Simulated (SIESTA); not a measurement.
The system is ZnPbO3.

```xyz
10
Lattice="2.7584 1.5926 4.8737 -2.7584 1.5926 4.8737 0.0000 -3.1851 4.8737" Properties=species:S:1:pos:R:3 pbc="T T T"
Pb    0.0000    0.0000   10.4945
Pb    0.0000    0.0000    3.1840
Zn    0.0000    0.0000   14.6205
Zn    0.0000    0.0000    7.3100
O    -1.6545   -0.0720    8.9336
O     0.8897   -1.3968    8.9336
O     0.7649    1.4689    8.9336
O    -1.1039    1.5205    6.4967
O    -0.7649   -1.7162    6.4967
O     1.8687    0.1957    6.4967
```

The cell comes from a database or a generator and needn't be the stable form of this composition.

```yaml
Program: SIESTA 5.4.2
Task: single point
Functional: PBEsol
Potentials_or_basis: PseudoDojo 0.4 standard (PBEsol files)
Basis: DZP (energy shift 0.003 Ry; two zetas on semicore shells)
Grid_cutoff: 800 Ry
Energy_shift: 0.003 Ry
k_mesh: 6 × 6 × 6
Occupations: fermi-dirac, width 0.05 eV
Spin: no spin polarisation
```

On this cell: pressure -2.9 GPa; largest force 0.311 eV/Å; band gap on the k mesh none (metal or under the smearing width).

The same run follows on a disturbed copy (atoms moved at random, drawn with an rms of 0.05 Å):

```
CELL_PARAMETERS angstrom
2.75839 1.59256 4.87370
-2.75839 1.59256 4.87370
0.00000 -3.18512 4.87370
ATOMIC_POSITIONS crystal
Pb 0.71661 0.71760 0.72347
Pb 0.21492 0.22293 0.21627
Zn 0.00370 0.00682 0.00174
Zn 0.49283 0.50283 0.50478
O 0.31321 0.90015 0.62169
O 0.62338 0.30753 0.89500
O 0.89998 0.63171 0.30586
O 0.39513 0.80278 0.12560
O 0.13007 0.40430 0.80383
O 0.80456 0.11228 0.40893
```

Q: What does the disturbed cell give?

A: The energy (extrapolated to zero smearing) moves by +8.0 meV/atom; pressure -2.7 GPa; largest force 1.235 eV/Å; band gap on the k mesh none (metal or under the smearing width).

Forces in eV/Å, atoms in the order of the input:
```
Pb   0.275 -0.107 -0.123
Pb   0.107 -0.389  0.569
Zn   0.059 -0.078 -0.357
Zn   0.221  0.308  0.152
O   -0.404 -0.285 -0.269
O    0.436  0.154  0.115
O    0.018  0.096 -0.368
O   -0.077 -0.407  0.239
O    0.059 -0.214 -0.396
O   -0.694  0.921  0.441
```

Stress tensor (GPa, compression positive):
```
-3.23  0.09  0.23
 0.09 -1.87  0.51
 0.23  0.51 -2.98
```

Caveats: short orbitals over semicore shells can move pressures by several GPa; the valence orbitals were made in a potential fitted to the semicore shell under them, which widens gaps by tenths of an eV or more; the basis of atomic orbitals isn't converged, which shifts pressures, moduli and gaps.

Two timed runs behind this (PBEsol single point; inputs of 10 atoms) needed 4 min of wall time each, on one thread of Arm Neoverse V1. Launch command: `siesta < ZnPbO3.fdf > ZnPbO3.out 2>&1`. The hosts were shared with other jobs, which can slow a run.
